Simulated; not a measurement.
**How much do the gradients of SiC with Sn replacing C depend on the method?**

Cell: a supercell of SiC (space group P6_3mc) built from an entry of the Crystallography Open Database (COD), with the ions relaxed around the defect (PBE).

```cif
data_Si24SnC23
_symmetry_space_group_name_H-M 'P3m1'
_symmetry_Int_Tables_number 156
_cell_length_a 6.1900
_cell_length_b 6.1900
_cell_length_c 15.1700
_cell_angle_alpha 90.000
_cell_angle_beta 90.000
_cell_angle_gamma 120.000
loop_
_atom_site_label
_atom_site_type_symbol
_atom_site_symmetry_multiplicity
_atom_site_Wyckoff_symbol
_atom_site_fract_x
_atom_site_fract_y
_atom_site_fract_z
Si1 Si 1 a 0.0000 0.0000 0.1538
Si2 Si 3 d 0.0005 0.5002 0.1291
Si5 Si 1 a 0.0000 0.0000 0.6245
Si6 Si 3 d 0.9978 0.4989 0.6225
Si9 Si 3 d 0.1697 0.3394 0.2984
Si11 Si 1 c 0.6667 0.3333 0.2946
Si13 Si 3 d 0.3347 0.1673 0.7881
Si14 Si 1 b 0.3333 0.6667 0.7798
Si17 Si 3 d 0.2056 0.4113 0.9421
Si19 Si 1 c 0.6667 0.3333 0.9590
Si21 Si 3 d 0.3339 0.1669 0.4594
Si22 Si 1 b 0.3333 0.6667 0.4626
Sn Sn 1 a 0.0000 0.0000 0.0003
C26 C 3 d 0.9909 0.4955 0.0037
C29 C 1 a 0.0000 0.0000 0.4999
C30 C 3 d 0.9980 0.4990 0.4995
C33 C 3 d 0.1720 0.3440 0.1758
C35 C 1 c 0.6667 0.3333 0.1698
C37 C 3 d 0.3351 0.1676 0.6645
C38 C 1 b 0.3333 0.6667 0.6585
C41 C 3 d 0.1691 0.3383 0.8222
C43 C 1 c 0.6667 0.3333 0.8332
C45 C 3 d 0.3337 0.1668 0.3357
C46 C 1 b 0.3333 0.6667 0.3410
```

One atom of each set is listed.

First run. Computed with an electronic-structure code: DFT, PBE, plane waves and PAW, scalar-relativistic, 420 eV cutoff, Γ-centred 4×4×2 k-points, Fermi–Dirac smearing 0.01 eV.

```tsv
site	V_zz (10²¹ V/m²)	η
Si1	-0.78	0.00
Si2	-0.62	0.53
Si6	-0.56	0.34
Si13	0.41	0.02
Si14	-0.52	0.00
Si17	2.17	0.88
Si19	-0.13	0.00
Si21	-0.13	0.73
Si22	-0.28	0.00
Sn	-26.4	0.00
C26	-0.57	0.50
C33	0.71	0.90
C38	-0.63	0.00
C41	-0.26	0.70
```

Second run. The same atoms and settings, except that the functional is r2SCAN and the cutoff is 500 eV.

(1) Given the first result, estimate the second.

Results:

(1) 

```json
{"site": "Si1", "V_zz": "-0.87", "η": "0.00", "change of V_zz": "-0.09"}
{"site": "Si2", "V_zz": "-0.60", "η": "0.48", "change of V_zz": "+0.02"}
{"site": "Si6", "V_zz": "-0.54", "η": "0.34", "change of V_zz": "+0.02"}
{"site": "Si13", "V_zz": "0.42", "η": "0.11", "change of V_zz": "+0.01"}
{"site": "Si14", "V_zz": "-0.39", "η": "0.00", "change of V_zz": "+0.13"}
{"site": "Si17", "V_zz": "2.27", "η": "0.88", "change of V_zz": "+0.10"}
{"site": "Si19", "V_zz": "-0.10", "η": "0.00", "change of V_zz": "+0.03"}
{"site": "Si21", "V_zz": "-0.15", "η": "0.79", "change of V_zz": "-0.02"}
{"site": "Si22", "V_zz": "-0.20", "η": "0.00", "change of V_zz": "+0.08"}
{"site": "Sn", "V_zz": "-27.1", "η": "0.00", "change of V_zz": "-0.63"}
{"site": "C26", "V_zz": "-0.61", "η": "0.40", "change of V_zz": "-0.04"}
{"site": "C33", "V_zz": "0.75", "η": "0.88", "change of V_zz": "+0.04"}
{"site": "C38", "V_zz": "-0.67", "η": "0.00", "change of V_zz": "-0.04"}
{"site": "C41", "V_zz": "-0.26", "η": "0.55", "change of V_zz": "0.00"}
```

The largest change of V_zz is on Sn, from -26.4 to -27.1. In per cent, |V_zz| changes by +5 on Si, +2 on Sn (all sites that start above 2). Where |V_zz| stays above 0.1, η moves most on C41, from 0.70 to 0.55. The table leaves out 10 of the 24 sites, with |V_zz| up to 0.52; their tensors move by 0.03 at most along any direction. The statements above cover all sites. Isomer shifts (Sn against SnO₂, from the density at the nucleus and a line fitted to measured compounds for each functional; the lines scatter by about 0.1 mm/s, so smaller changes between functionals mean little): Sn 2.17 → 2.25 mm/s.

The run isn't spin-polarised, and a state with spin may lie lower. The defect repeats with the cell of 48 atoms, so it feels its images: sites between two images don't show the values beside a lone defect, and zeros or small values of η there can come from the images' arrangement. C and Si carry a gradient in the pure host already, so the values there aren't the defect's effect alone. The relaxation keeps the site symmetry 3m of the start, so the impurity can move only along its axis; a distortion that would localise the partly filled state isn't explored. The defect cell has no gap above 0.1 eV on its mesh, so the values can hang on the smearing and the k-mesh. Without spin–orbit coupling (the program notes it for Sn) the gradients can shift by some per cent, and by up to a factor of two, as the program warns.
For the first run: The cell keeps the host's lattice, where the PBE pressure is 10 GPa.
For the second run: With these PAW files V_zz is typically within 2 to 3 % of all-electron values, but misses above 10 % occur on Sn. The cell keeps the host's lattice, where the r2SCAN pressure is 6 GPa.

Of two timed runs behind this (inputs of 48 atoms), the shorter took 3.1 min of wall time and the longer 15 min, on one thread of Arm Neoverse V1. Launch command: `dft run input.yaml --threads 1 --pin off --max-ram 3072MiB --backend cpu --events-out ev --progress --plain --runs-dir out`. The machines were shared, so the times are rough. The program was a development build.
